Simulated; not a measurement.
Field gradients of Na2BeF4 from run to run

Cell of run 1: a COD entry, taken as it stands.

```
CELL_PARAMETERS angstrom
5.55900 0.00000 0.00000
0.00000 8.07030 0.00000
-4.27393 0.00000 7.80471
ATOMIC_POSITIONS crystal
Na 0.90940 0.15650 0.62470
Na 0.09060 0.65650 0.87530
Na 0.09060 0.84350 0.37530
Na 0.90940 0.34350 0.12470
Na 0.64460 0.01360 0.86310
Na 0.35540 0.51360 0.63690
Na 0.35540 0.98640 0.13690
Na 0.64460 0.48640 0.36310
Be 0.25400 0.30200 0.96140
Be 0.74600 0.80200 0.53860
Be 0.74600 0.69800 0.03860
Be 0.25400 0.19800 0.46140
F 0.71270 0.57050 0.89980
F 0.28730 0.07050 0.60020
F 0.28730 0.42950 0.10020
F 0.71270 0.92950 0.39980
F 0.01480 0.18180 0.93140
F 0.98520 0.68180 0.56860
F 0.98520 0.81820 0.06860
F 0.01480 0.31820 0.43140
F 0.17770 0.39230 0.79300
F 0.82230 0.89230 0.70700
F 0.82230 0.60770 0.20700
F 0.17770 0.10770 0.29300
F 0.48580 0.80500 0.98000
F 0.51420 0.30500 0.52000
F 0.51420 0.19500 0.02000
F 0.48580 0.69500 0.48000
```

Atoms are numbered from 1 in the order listed; like atoms form one site, named after its first atom.

Relaxed positions (PBE, cell held):

```
CELL_PARAMETERS angstrom
5.55900 0.00000 0.00000
0.00000 8.07030 0.00000
-4.27393 0.00000 7.80471
ATOMIC_POSITIONS crystal
Na 0.91107 0.15598 0.62554
Na 0.08893 0.65598 0.87446
Na 0.08893 0.84402 0.37446
Na 0.91107 0.34402 0.12554
Na 0.64470 0.01297 0.86527
Na 0.35530 0.51297 0.63473
Na 0.35530 0.98703 0.13473
Na 0.64470 0.48703 0.36527
Be 0.25230 0.30384 0.96101
Be 0.74770 0.80384 0.53899
Be 0.74770 0.69616 0.03899
Be 0.25230 0.19616 0.46101
F 0.71117 0.56742 0.89901
F 0.28883 0.06742 0.60099
F 0.28883 0.43258 0.10099
F 0.71117 0.93258 0.39901
F 0.01083 0.18331 0.93081
F 0.98917 0.68331 0.56919
F 0.98917 0.81669 0.06919
F 0.01083 0.31669 0.43081
F 0.17344 0.39282 0.79009
F 0.82656 0.89282 0.70991
F 0.82656 0.60718 0.20991
F 0.17344 0.10718 0.29009
F 0.48366 0.80540 0.97918
F 0.51634 0.30540 0.52082
F 0.51634 0.19460 0.02082
F 0.48366 0.69460 0.47918
```

All runs are DFT with the program (plane waves and PAW, scalar-relativistic unless spin–orbit coupling is named, Γ-centred meshes, Fermi–Dirac smearing where given) in this cell.

Run 1: PBE, atoms as given; 420 eV, 5×3×3 k-points, smearing 0.02 eV.
Run 2: PBE, atoms relaxed; 420 eV, 5×3×3 k-points, smearing 0.02 eV.
Run 3: r2SCAN, at the relaxed atoms; 500 eV, 5×3×3 k-points, smearing 0.02 eV.

```
run  F13 V_zz (η)  F17 V_zz (η)  F21 V_zz (η)  F25 V_zz (η)
  1   5.23 (0.05)   5.32 (0.13)   4.99 (0.34)   5.03 (0.17)
  2   5.38 (0.06)   5.50 (0.13)   5.13 (0.34)   5.26 (0.18)
  3             ?             ?             ?             ?
```

V_zz in 10²¹ V/m²; 4 of the 7 sets of like atoms are followed.

Question: Estimate the row of run 3.

Answer: F13: 5.24 (0.09); F17: 5.32 (0.12); F21: 4.96 (0.34); F25: 5.14 (0.15). It lies nearest to run 2, from whose tensors on these sites it differs by 0.19 at most (largest principal value of the difference, on F21). Taken one at a time, the positions of the atoms (as given or relaxed) move the tensors on these sites by up to 0.25 (largest principal value of the change, on F21), the functional (r2SCAN with its higher cutoff) by 0.19 (F21).

In run 1 the atoms aren't at the calculated equilibrium (largest force 0.42 eV/Å).

Time and hardware: 3 timed runs behind this (inputs of 28 atoms) took 72 s to 2.8 min of wall time each, on one thread of Arm Neoverse V1. Launch command: `dft run input.yaml --threads 1 --pin off --max-ram 3072MiB --backend cpu --events-out ev --progress --plain --runs-dir out`. The hosts were shared, and the program was a development build.
